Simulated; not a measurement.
NaVSe2 (R-3m); volume scaled by 0.8.

```
CELL_PARAMETERS angstrom
1.74666 1.00843 6.28522
-1.74666 1.00843 6.28522
0.00000 -2.01686 6.28522
ATOMIC_POSITIONS crystal
Na 0.50000 0.50000 0.50000
V 0.00000 0.00000 0.00000
Se 0.26389 0.26389 0.26389
Se 0.73611 0.73611 0.73611
```

The reference geometry is a structure from the Materials Project; nothing is relaxed.

Settings: PBE, 9×9×9 k mesh, Fermi–Dirac smearing of 0.05 eV. PAW means the program on its default frozen-core files. Site moments are integrated in spheres about the atoms. Start moments (μB): V2 2.

Iteration by iteration:

| iteration | Harris–Foulkes energy less the last (meV) | density residual (eV) | M (μB) | ∫|m| (μB) |
| --- | --- | --- | --- | --- |
| 1 | -1158.797 | 6.3e+00 | 1.9022 | 2.2401 |
| 2 | -440.499 | 1.2e+00 | 1.8756 | 2.1252 |
| 3 | -261.365 | 7.4e-01 | 1.8890 | 2.1284 |
| 4 | -23.812 | 1.1e-01 | 1.9108 | 2.1213 |
| 5 | 2.982 | 3.4e-02 | 1.9182 | 2.1197 |
| 6 | 3.756 | 6.2e-03 | 1.9270 | 2.1276 |
| 7 | 1.071 | 1.7e-03 | 1.9388 | 2.1418 |
| 8 | 0.765 | 4.5e-04 | 1.9410 | 2.1415 |
| 9 | 0.498 | 2.2e-04 | 1.9407 | 2.1368 |
| 10 | 0.281 | 6.3e-05 | 1.9410 | 2.1358 |
| 11 | 0.151 | 5.2e-06 | 1.9411 | 2.1349 |
| 12 | 0.088 | 1.7e-06 | 1.9409 | 2.1337 |
| 13 | 0.047 | 1.3e-06 | 1.9409 | 2.1328 |
| 14 | -0.011 | 1.7e-06 | 1.9405 | 2.1292 |
| 15 | 0.000 | 1.9e-06 | 1.9404 | 2.1288 |
| 16 | 0.000 | 3.0e-07 | 1.9402 | 2.1282 |
| 17 | 0.000 | 2.4e-08 | 1.9401 | 2.1281 |

Site moments (μB): Na1 0.00, V2 1.61, Se3 -0.02, Se4 -0.02. Cell moment 1.94 μB.

The runs typed with the search for lower states off end where their start leads. None of this fixes the real material's magnetic order: only patterns that fit the cell were computed, at zero temperature, with a functional that can overstate moments.

Run time: a run of the calculation behind this (4 atoms in its input) took 20 s on 2 threads of Arm Neoverse V2, with a peak memory of 0.54 GiB. Launch command: `dft run input.yaml --threads 2 --pin off --max-ram 6144MiB --backend cpu --events-out ev --progress --plain --runs-dir out`. The host was shared, so the time is rough. The program was a development build.
